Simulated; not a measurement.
# AgI (P4/nmm): bands and what follows from them, part 2 of 2

Aim: the bands of AgI (P4/nmm) near the Fermi level, with what follows from them: effective masses.

DFT PBE with spin–orbit coupling, plane waves, PAW.

## Step 3: Levels about the band edges

Contents of input.yaml:

```yaml
crystal:
  lattice:
    - [4.4402001391, 0.0, 0.0]
    - [0.0, 4.4402001391, 0.0]
    - [0.0, 0.0, 6.3837682761]
  atoms:
    - { symbol: Ag, position: [0.0, 0.0, 0.0] }
    - { symbol: Ag, position: [0.5, 0.5, 0.0] }
    - { symbol: I, position: [0.5, 0.0, 0.2911764319] }
    - { symbol: I, position: [0.0, 0.5, 0.7088235681] }
basis:
  ecutwfc: 420
  ecutrho_ratio: 4
kpoints:
  mp_grid: { grid: [6, 6, 4] }
hamiltonian:
  xc: pbe
scf:
  occupations: { method: gaussian, width: 0.05 }
output:
  forces: true
  stress: true
  eigenvalues: true
  populations: true
  eigenstates:
    kpoints:
      - [0.0, 0.0, 0.0]
      - [0.008480158, 0.0, 0.0]
      - [-0.008480158, 0.0, 0.0]
      - [0.0, 0.008480158, 0.0]
      - [0.0, -0.008480158, 0.0]
      - [0.0, 0.0, 0.012192099]
      - [0.0, 0.0, -0.012192099]
      - [0.005996377, 0.005996377, 0.0]
      - [-0.005996377, -0.005996377, 0.0]
      - [0.005996377, 0.0, 0.008621116]
      - [-0.005996377, 0.0, -0.008621116]
      - [0.0, 0.005996377, 0.008621116]
      - [0.0, -0.005996377, -0.008621116]
      - [0.004896021, 0.004896021, 0.007039112]
      - [-0.004896021, -0.004896021, -0.007039112]
      - [0.0, 0.0, 0.0]
      - [0.008480158, 0.0, 0.0]
      - [-0.008480158, 0.0, 0.0]
      - [0.0, 0.008480158, 0.0]
      - [0.0, -0.008480158, 0.0]
      - [0.0, 0.0, 0.012192099]
      - [0.0, 0.0, -0.012192099]
      - [0.005996377, 0.005996377, 0.0]
      - [-0.005996377, -0.005996377, 0.0]
      - [0.005996377, 0.0, 0.008621116]
      - [-0.005996377, 0.0, -0.008621116]
      - [0.0, 0.005996377, 0.008621116]
      - [0.0, -0.005996377, -0.008621116]
      - [0.004896021, 0.004896021, 0.007039112]
      - [-0.004896021, -0.004896021, -0.007039112]
    de_dk: true
    e_range: [-1.143278075039, 1.143278075031]
magnetization:
  noncollinear: true
  spin_orbit: true
```

Command:

```console
> dft run input.yaml --threads 8 --pin off --max-ram 15360MiB --backend cpu --events-out ev --progress --plain --runs-dir out
```

Standard output, shortened:

```text
Warning: RAYON_NUM_THREADS=8 ignored (pool sized by the plan → 8); use --threads N
[...]
Pseudopotentials: kind: paw_fr
Pseudopotential: Ag, paw_fr, valence charge 19, recommended cutoff 420 eV (normal), Ag.paw#standard-fr
Pseudopotential: I, paw_fr, valence charge 17, recommended cutoff 420 eV (normal), I.paw#standard-fr
Functional definition: PBE
[...]
non-collinear run that drives no moment, with spin-orbit: no starting moment large enough to seed its density (crystal.atoms[].spin), no starting occupations that ask for one, no magnetisation constraint and no magnetic field, so the semilocal B_xc is pinned to zero
Crystal: 4 atoms, lattice volume = 125.858 Å³
Basis set: ecut = 420 eV, 2477 PW (Γ), exchange–correlation on 60×60×90 points (8 copies of the dense FFT grid, shifted against one another)
Bands: 88, of which v1, the nominal top of the filled ones, is band 72 counted from 1 (71 counted from 0)
[...]
  site 1: m = (+0.0000, +0.0000, +0.0000) μB, |m| = 0.0000 μB  (R = 1.19 Å)
  site 2: m = (+0.0000, +0.0000, +0.0000) μB, |m| = 0.0000 μB  (R = 1.19 Å)
  site 3: m = (+0.0000, +0.0000, +0.0000) μB, |m| = 0.0000 μB  (R = 1.19 Å)
Free energy (F): -30218.648373 eV
[...]
E sigma→0 (E₀):  -30218.648373 eV
Fermi energy:    8.627070 eV
[...]
--- Forces (eV/Å), atoms counted from 1 ---
  atom   1  Ag     0.00000000     0.00000000    -0.00000000
  atom   2  Ag     0.00000000     0.00000000     0.00000000
  atom   3  I      0.00000000     0.00000000     0.02401507
  atom   4  I     -0.00000000     0.00000000    -0.02401507
[...]
--- Stress (GPa, compression-positive) ---
        1.329543       0.000000       0.000000
        0.000000       1.329543       0.000000
        0.000000       0.000000       1.425948
  P = ⅓ Tr σ = 1.3617 GPa (13.617 kbar)
--- Band table (eV; the first three rows and the last of 30) ---
[...]
--- Löwdin populations: 4 sites ---
  site symbol       q [e]
     0     Ag     18.5574
     1     Ag     18.5574
     2      I     17.2974
     3      I     17.2974
  spilling = 0.004036 (of n_electrons = 72.000000)
```

It took 31 s on 8 threads of Arm Neoverse V1, shared host; peak memory 1.7 GiB.

This gives: volume 31.465 Å³/atom, pressure 1.36 GPa, mesh gap 1.09 eV.

## Step 4: Masses at the band edges

Effective masses from the curvatures, in electron masses (holes for the valence edge):

| edge | band from the edge | degeneracy | x | y | z | [110] | [111] |
| --- | --- | --- | --- | --- | --- | --- | --- |
| valence | 1 | 2 | 0.29 | 0.29 | 0.72 | 0.29 | 0.37 |
| valence | 2 | 2 | 0.29 | 0.29 | 0.72 | 0.29 | 0.37 |
| conduction | 1 | 2 | 0.19 | 0.19 | 0.24 | 0.19 | 0.20 |
| conduction | 2 | 2 | 0.19 | 0.19 | 0.24 | 0.19 | 0.20 |

The edges lie at k = (0.00, 0.00, 0.00) and (0.00, 0.00, 0.00).

## Step 5: What came out

This closing draws on all 2 parts.

```
                          quantity                value
                               gap  1.09 eV on the path
   mass at the valence edge, x y z       0.29 0.29 0.72
mass at the conduction edge, x y z       0.19 0.19 0.24
```

In words: It has a direct gap of 1.09 eV on the path (valence top at Γ, conduction bottom at Γ). It is the Kohn-Sham gap of a semilocal functional; such gaps usually fall short of measured ones. Electrons are lighter than the top holes: the harmonic means over x, y and z are 0.20 and 0.37. 
